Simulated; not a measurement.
# SiO2: a test of stability by relaxation, part 3 of 4

The task, for SiO2: break the symmetry and see whether a relaxation comes back.

DFT PBE, scalar-relativistic, plane waves, PAW.

### 8 Variant: xc lda, occupations.method cold, occupations.width 0.3, ecutwfc left out

input.yaml

```yaml
crystal:
  lattice:
    - [5.0993027217, 0.0, 0.0]
    - [-2.5496513608, 4.4161256986, 0.0]
    - [0.0, 0.0, 8.6285743078]
  atoms:
    - { symbol: Si, position: [0.6679458299, 0.326983661, 0.9353225245] }
    - { symbol: Si, position: [0.6632623481, 0.3278261284, 0.5634739597] }
    - { symbol: Si, position: [0.3376305956, 0.6728585467, 0.0593595123] }
    - { symbol: Si, position: [0.3344986234, 0.6679342461, 0.433616831] }
    - { symbol: O, position: [0.9988307478, 0.4200444741, 0.0039109734] }
    - { symbol: O, position: [0.4146366976, 0.4173985962, 0.4978351737] }
    - { symbol: O, position: [0.5807319771, -0.0022217255, 0.5012312719] }
    - { symbol: O, position: [0.5807335922, 0.581726647, 0.0012166059] }
    - { symbol: O, position: [0.0078755286, 0.5848267495, 0.5006315209] }
    - { symbol: O, position: [0.6699294968, 0.3404914284, 0.7470053857] }
    - { symbol: O, position: [0.3268595685, 0.6644122559, 0.2537680044] }
    - { symbol: O, position: [0.4170649946, -0.0022810078, 0.0026282366] }
kpoints:
  mp_grid: { grid: [6, 6, 4] }
hamiltonian:
  xc: lda
scf:
  occupations: { method: cold, width: 0.3 }
output:
  forces: true
  eigenvalues: true
  stress: true
```

The run is started by

```sh
$ dft run input.yaml --threads 2 --pin off --max-ram 5120MiB --backend cpu --events-out ev --progress --plain --runs-dir out
```

The log of the run:

```text
Warning: RAYON_NUM_THREADS=2 ignored (pool sized by the plan → 2); use --threads N
Engine: dft, aarch64-unknown-linux-gnu
Pseudopotentials: kind: paw
Pseudopotential: Si, paw, valence charge 4, recommended cutoff 420 eV (normal), Si.paw
Pseudopotential: O, paw, valence charge 6, recommended cutoff 420 eV (normal), O.paw
Functional definition: SPW92
  exchange = slater_x
  correlation = pw_c
Crystal: 12 atoms, lattice volume = 194.308 Å³
Basis set: ecut = 420 eV, 3851 PW (Γ)
Bands: 44, of which v1, the nominal top of the filled ones, is band 32 counted from 1 (31 counted from 0)
Symmetry: 1 space group operations
Space group: P1 (ITA 1), of the structure as read, at distance tolerance 5.8e-5 Å
k-points: 76 of 144 (time reversal used)
Non-local potential: Si, projectors of the file, l = 0: 2, l = 1: 2, l = 2: 2
Non-local potential: O, projectors of the file, l = 0: 2, l = 1: 2, l = 2: 1
PAW form: soft (Blöchl's): semilocal exchange-correlation on the pseudo side does not see the compensation charge
PAW frozen core: Si, regenerated for the run's functional, and the local potential with it (the file was generated under x = pbe(κ = 0.804, μ = 0.2195149727645171), c = pbe(β = 0.06672455060314922))
PAW frozen core: O, regenerated for the run's functional, and the local potential with it (the file was generated under x = pbe(κ = 0.804, μ = 0.2195149727645171), c = pbe(β = 0.06672455060314922))
PAW one-centre angular grid: Si, 110 points (default); XC on 64 Gauss nodes
PAW one-centre angular grid: O, 110 points (default); XC on 64 Gauss nodes
Initial density: superposition of atomic densities (neutral atoms: chi_scale 0, normalization atom), corrected by the library's trained network
Initial wavefunctions: pseudopotential atomic-orbital guess
Functional: x = slater, c = lda
SCF iter   1: F=—  HF=-6890.343477 eV  |F-HF|=—  |Δ(HF+E_count)|=         —  Δρ=1.20e-2  dr2=2.49e-1  ethr=1.77e-3  ⟨swp⟩=6.8  Hψ=17069  notcnv=0
preconditioner: auto → Resta (q_TF=auto, 2.267 Å⁻¹)  ε∞=2.8  [insulator: Δε(μ)=4.895 eV  Ē_g=15.939 eV  σ=0.300 eV  W_gap=1.00  n_scr=36 (ndim 8)  ℏωp=21.3 eV  f_vac=0.290  D(μ)=-0.00/eV (n_scr^D=0)  ε∞_Penn≈2.8]
SCF iter   2: F=—  HF=-6890.274154 eV  |F-HF|=—  |Δ(HF+E_count)|=   6.93e-2  S|Δr|=    0.00e0  Δρ=3.28e-3  dr2=6.44e-3  ethr=3.90e-4  ⟨swp⟩=2.0  Hψ=5775  notcnv=0
SCF iter   3: F=—  HF=-6890.272130 eV  |F-HF|=—  |Δ(HF+E_count)|=   2.02e-3  S|Δr|=    0.00e0  Δρ=1.37e-3  dr2=2.00e-3  ethr=1.01e-5  ⟨swp⟩=2.1  Hψ=4720  notcnv=0
automatic band count: iteration 3 solves 41 bands in place of 44: the levels show a gap, and the empty bands left out lie too high to hold charge; the band table lists the bands solved (type scf.n_extra_bands for more)
SCF iter   4: F=—  HF=-6890.271517 eV  |F-HF|=—  |Δ(HF+E_count)|=   6.13e-4  S|Δr|=    0.00e0  Δρ=4.08e-4  dr2=2.30e-4  ethr=3.12e-6  ⟨swp⟩=1.0  Hψ=3013  notcnv=0
SCF iter   5: F=—  HF=-6890.271478 eV  |F-HF|=—  |Δ(HF+E_count)|=   3.88e-5  S|Δr|=    0.00e0  Δρ=1.45e-4  dr2=3.33e-5  ethr=3.59e-7  ⟨swp⟩=2.2  Hψ=4695  notcnv=0
SCF iter   6: F=—  HF=-6890.271377 eV  |F-HF|=—  |Δ(HF+E_count)|=   1.01e-4  S|Δr|=    0.00e0  Δρ=1.72e-5  dr2=7.18e-7  ethr=5.21e-8  ⟨swp⟩=2.0  Hψ=4745  notcnv=0
SCF iter   7: F=-6890.271378 eV  HF=-6890.271378 eV  |F-HF|=1.18e-7  |Δ(HF+E_count)|=   1.37e-6  S|Δr|=    0.00e0  Δρ=5.03e-6  dr2=5.56e-8  ethr=1.56e-10  ⟨swp⟩=10.9  Hψ=15986  notcnv=0
SCF 1 converged in 7 iterations: F = -6890.271378 eV  dr2 = 5.56e-8
SCF converged after 7 iterations
Stability not checked: this state was not tested for a lower state beside it, because cold or Methfessel-Paxton smearing, or corrected tetrahedra, fill the levels in a way that the test cannot read (fill_not_monotonic; see scf.lower_state_search)
Free energy (F): -6890.271378 eV
Harris-Foulkes:  -6890.271378 eV  (|F-HF|=1.18e-7)
Internal energy: -6890.271378 eV  (E = F + TS)
E sigma→0 (E₀):  -6890.271378 eV
Fermi energy:    3.072708 eV
Step filling:    the computed levels leave a gap of 5.0633 eV = 16.9 smearing widths at the electron count; against every level under it full and every level over it empty, smearing changes F+E_penalty+E_count by -4.60e-34 meV and its σ→0 estimate by -1.50e-31 meV
--- Per-component energies (eV) ---
  E_band       = -430.736110
  E_kinetic    = 1595.736453
  E_local      = -4981.007711  (includes V_loc(G=0)·N_el)
  E_nonlocal   = 499.997244
  E_hartree    = 1854.108232
  E_xc         = -800.203254
  E_vxc        = -936.208999  (∫ρ·V_xc dr)
  E_paw        = -3131.654950  (= ΣΔE_a)
  E_vpaw       = -317.492913  (= ΣTr[D̂ρ^β])
  E_aug_tail   = 0.021226  (compensation charges beyond the density's cutoff)
  E_ewald      = -1928.381312
  E_core_change = 1.112695  (= ΣΔE_core)
  E_smearing   = 0.000000  (= −TS)
  E_closure    = -0.000000  (closes the sum)
  Σ components = -6890.271378   (vs F -6890.271378, Δ=0.00e0)
--- Forces (eV/Å), atoms counted from 1 ---
  atom   1  Si    -0.77710545     1.20213556     0.19553482
  atom   2  Si     0.15769424     1.37575764    -1.97985865
  atom   3  Si     0.05158834    -1.78836953     2.35467479
  atom   4  Si     0.09649347    -0.23619635     1.93131228
  atom   5  O     -0.19683119     0.10580036    -0.35729933
  atom   6  O      1.18864661    -0.12427130     0.39606617
  atom   7  O     -0.10873267     0.13990070     0.02151965
  atom   8  O      0.70318873    -0.93363189    -0.56650503
  atom   9  O     -1.35243561    -1.20135419     0.62090703
  atom  10  O      0.02479063    -0.27758908     1.89254901
  atom  11  O      0.15958392     0.24011663    -3.69770678
  atom  12  O      0.05310114     1.49772197    -0.81112822
  max |Σ_I F_I| component: 6.57e-5 eV/Å
--- Stress (GPa, compression-positive) ---
       -5.993416      -0.551927       0.217122
       -0.551927      -4.118016      -0.214830
        0.217122      -0.214830      -3.573966
  P = ⅓ Tr σ = -4.5618 GPa (-45.618 kbar)
--- Band table (eV; the first three rows and the last of 76) ---
  k-point 0: bands = ["-19.0998", "-18.4374", "-17.6722", "-17.3215", "-16.9769", "-16.8547", "-16.5758", "-16.3577", "-9.6635", "-8.2698", "-6.5014", "-5.9005", "-5.7493", "-5.6381", "-5.2369", "-5.1262", "-2.9632", "-2.5868", "-2.4803", "-2.1391", "-2.1062", "-1.8544", "-1.8102", "-1.7434", "-1.5804", "-1.5726", "-0.8498", "-0.7736", "-0.6134", "-0.2458", "0.1460", "0.2896", "5.3851", "7.5754", "8.1316", "8.5474", "8.9065", "9.1214", "9.4698", "9.8539", "10.0970"]
  k-point 1: bands = ["-19.0813", "-18.5018", "-17.5799", "-17.3099", "-16.9796", "-16.9107", "-16.5796", "-16.3582", "-9.5398", "-8.4927", "-6.3446", "-5.8967", "-5.7477", "-5.6861", "-5.2414", "-5.1245", "-2.8626", "-2.5808", "-2.4622", "-2.1580", "-2.1263", "-1.9394", "-1.8636", "-1.8246", "-1.5619", "-1.5227", "-0.8432", "-0.7385", "-0.5169", "-0.2468", "0.0542", "0.2784", "5.5925", "6.9697", "8.6289", "8.7268", "8.8258", "9.1962", "9.4687", "9.7707", "10.0800"]
  k-point 2: bands = ["-19.0601", "-18.5617", "-17.4911", "-17.2786", "-17.0100", "-16.9631", "-16.5827", "-16.3586", "-9.3517", "-8.7647", "-6.1827", "-5.8835", "-5.7662", "-5.7468", "-5.2401", "-5.1277", "-2.7301", "-2.5717", "-2.4267", "-2.2070", "-2.1553", "-2.0645", "-1.8997", "-1.8826", "-1.5264", "-1.5047", "-0.8330", "-0.6529", "-0.5063", "-0.2451", "0.0716", "0.1826", "5.9963", "6.3768", "8.7788", "8.9045", "9.0300", "9.1602", "9.4170", "9.7406", "10.2741"]
  k-point 75: bands = ["-18.7254", "-18.2853", "-17.6937", "-17.5879", "-17.2727", "-16.9319", "-16.6978", "-16.4730", "-8.5588", "-8.0874", "-6.5716", "-6.5378", "-5.5612", "-5.2987", "-5.0744", "-4.8443", "-3.1098", "-2.8264", "-2.7000", "-2.4565", "-2.2546", "-2.0909", "-1.9539", "-1.8695", "-1.6177", "-1.3853", "-1.1131", "-0.7035", "-0.6868", "-0.4912", "-0.3073", "0.1047", "7.6523", "8.0425", "8.3221", "8.5289", "8.9683", "9.3055", "9.6922", "9.9226", "10.2766"]
```

Wall time 21 s (2 threads of Arm Neoverse V2, shared host); peak memory 0.67 GiB.

```csv
run,ending,energy change,pressure (GPa),gap (eV),force (eV/Å),cycles,time
step 7,converged,-,0.8,5.24,3.85,7,26 s
variant,converged,not comparable,-4.6,5.06,3.71,7,21 s
```

A change of functional puts the total energy on another scale; the pressure goes from 0.8 to -4.6 GPa, the gap on the mesh goes from 5.24 to 5.06 eV and the largest force goes from 3.85 to 3.71 eV/Å. The smearing changed too.

[end of part 3 of 4]
